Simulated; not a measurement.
## BaSnS3 — S-33 nuclear quadrupole resonance

Cell: a computed structure from the Materials Project (it need not be an observed phase).

Space group Pnma (No. 62); a = 8.6085, b = 3.9602, c = 14.6978 Å.

| site | Wyckoff | site symmetry | x | y | z |
| --- | --- | --- | --- | --- | --- |
| Ba | 4c | .m. | 0.0765 | 0.7500 | 0.1739 |
| Sn | 4c | .m. | 0.1672 | 0.2500 | 0.4436 |
| S9 | 4c | .m. | 0.1633 | 0.2500 | 0.0023 |
| S11 | 4c | .m. | 0.5275 | 0.2500 | 0.9002 |
| S14 | 4c | .m. | 0.7874 | 0.2500 | 0.2079 |

One atom of each set is listed.

Method: Kohn–Sham DFT, r2SCAN, plane waves and PAW, scalar-relativistic, 500 eV cutoff, Γ-centred 4×7×2 k-points, Fermi–Dirac smearing 0.02 eV.

S-33: I = 3/2, Q = -69.40 mb (year-2017 value). Static lattice, zero field.

Q: At which frequencies do the S-33 NQR lines lie?

A: For I = 3/2 there is one line, ν = (|C_Q|/2)(1 + η²/3)^½.

```json
{"site": "S9", "atoms": "4", "V_zz (10²¹ V/m²)": "-10.83", "C_Q (MHz)": "18.2", "η": "0.84", "line frequencies (MHz)": "10.1"}
{"site": "S11", "atoms": "4", "V_zz (10²¹ V/m²)": "-5.91", "C_Q (MHz)": "9.91", "η": "0.13", "line frequencies (MHz)": "4.97"}
{"site": "S14", "atoms": "4", "V_zz (10²¹ V/m²)": "13.16", "C_Q (MHz)": "-22.1", "η": "0.33", "line frequencies (MHz)": "11.2"}
```

At S14 V_zz points along its bond to Sn (within 1°).

Without spin–orbit coupling (the program notes it for Sn) the gradients can shift by some per cent, and by up to a factor of two, as the program warns.

Hardware: 1 thread of Arm Neoverse V1 (aarch64; 8 cores open to the job, memory cap 2.5 GiB, no GPU), a shared host with a load of 0.3 a core. Wall time 4.2 min, CPU time 4.2 min, peak memory 2.1 GiB.
